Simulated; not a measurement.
## From Ti2AlC to Zr2AlC

Theory: DFT PBE, scalar-relativistic, plane waves, PAW. Settings: cutoff 420 eV, Γ-centred meshes spaced at most about 0.3 Å⁻¹, and about 0.25 Å⁻¹ or finer for metals (2π included), Gaussian smearing. No spin polarisation.

Formation energies are uncorrected and refer to the elements' standard structures at the same level.

Ti2AlC in the MAX phase (211) type (P6_3/mmc (No. 194); Materials Project) has a = 3.066 Å, c = 13.742 Å, 13.98 Å³/atom, shortest distance 2.11 Å (Ti–C), formation energy -0.71 eV/atom, no gap on its mesh:

```xyz
8
Lattice="3.0659 0.0000 0.0000 -1.5329 2.6551 0.0000 0.0000 0.0000 13.7425" Properties=species:S:1:pos:R:3 pbc="T T T"
Ti    0.0000    1.7701    1.1450
Ti    1.5329    0.8850    8.0163
Ti    1.5329    0.8850   12.5975
Ti    0.0000    1.7701    5.7262
Al    0.0000    1.7701   10.3069
Al    1.5329    0.8850    3.4356
C     0.0000    0.0000    0.0000
C     0.0000    0.0000    6.8712
```

Q: The element Zr takes the place of Ti, and the cell is relaxed in the same type. What changes?

A: Zr2AlC (Materials Project) has a = 3.321 Å, c = 14.599 Å, 17.43 Å³/atom, shortest distance 2.30 Å (Zr–C), formation energy -0.68 eV/atom, no gap on its mesh. The volume per atom changes by +24.6 % and the formation energy by +0.04 eV/atom (from unrounded values). The covalent radius goes from 1.60 Å (Ti) to 1.75 Å (Zr), a change of +0.15 Å, and the nearest contact of that site goes from 2.11 Å (Ti–C) to 2.30 Å (Zr–C); the electronegativity goes from 1.54 to 1.33.

```cif
data_structure
_symmetry_space_group_name_H-M 'P6_3/mmc'
_symmetry_Int_Tables_number 194
_cell_length_a 3.3206
_cell_length_b 3.3206
_cell_length_c 14.5989
_cell_angle_alpha 90.000
_cell_angle_beta 90.000
_cell_angle_gamma 120.000
_cell_volume 139.41
loop_
_atom_site_label
_atom_site_type_symbol
_atom_site_symmetry_multiplicity
_atom_site_Wyckoff_symbol
_atom_site_fract_x
_atom_site_fract_y
_atom_site_fract_z
_atom_site_occupancy
Zr1 Zr 4 f 0.33333 0.66667 0.08653 1
Al1 Al 2 d 0.33333 0.66667 0.75000 1
C1 C 2 a 0.00000 0.00000 0.00000 1
```

The reference form of C is held partly by dispersion forces, which this level lacks. A negative formation energy doesn't yet make a cell stable against other compositions.
